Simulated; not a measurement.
**FeB2: strain energy, fitted**

FeB2, P6/mmm, a = 3.029 Å, c = 2.654 Å. The structure is a COD entry; whether it is the stable form wasn't checked. The program: PBEsol, PAW, 420 eV, Γ-centred 15×15×16 mesh on 3 atoms, Gaussian smearing 0.10 eV; collinear spin, largest moment 0.6 μB. Series: equal strain along all axes, cell held, atoms fixed by symmetry; x is the strain in per cent. y is the free energy over the unstrained cell, V0 = 7.029 Å³/atom.

| x (%) | y (meV/atom) |
| --- | --- |
| -3.0 | 62.37 |
| -2.0 | 26.88 |
| -1.0 | 6.52 |
| 0.0 | 0.00 |
| 1.0 | 6.08 |
| 2.0 | 23.66 |
| 3.0 | ? |

Question: Fit y = c2 x² + c3 x³ to the other rows, turn c2 into a modulus, and predict the missing energy.

Answer: Least squares on the rows shown. y = 6.3188 x² − 0.20339 x³. In eV per unit strain² c2 is 63.19; the stiffness is B for this strain (E = 9/2 B V0 ε², shape held): 2 × 63.19 × 160.2 / (9 × 7.029) = 320 GPa. At x = 3.0 the fit asked for gives 51.38 meV/atom. The run gave 51.67 meV/atom, so the fit is 0.29 meV/atom too low, 0.46 % of the span of the series, against an rms of 0.02 meV/atom on the fitted rows. The row lies outside the fitted range. With a term in x⁴ added, a fit to the same known rows predicts 51.50 meV/atom, which recovers part of the miss; the known rows don't hold the rest. The records add, with no proof that it causes the miss: the largest moment runs from 0.55 to 0.75 μB along the series.

Only parallel moments were tried here.

Timing: 7 of the runs behind this (PBEsol single point; inputs of 3 atoms) took 20 to 22 s of wall time each (median 20 s), on one thread (processor not recorded). Launch command: `dft run input.yaml --threads 1 --pin off --max-ram 1331MiB --backend cpu --events-out ev --progress --plain --runs-dir out`. The program was a development build.
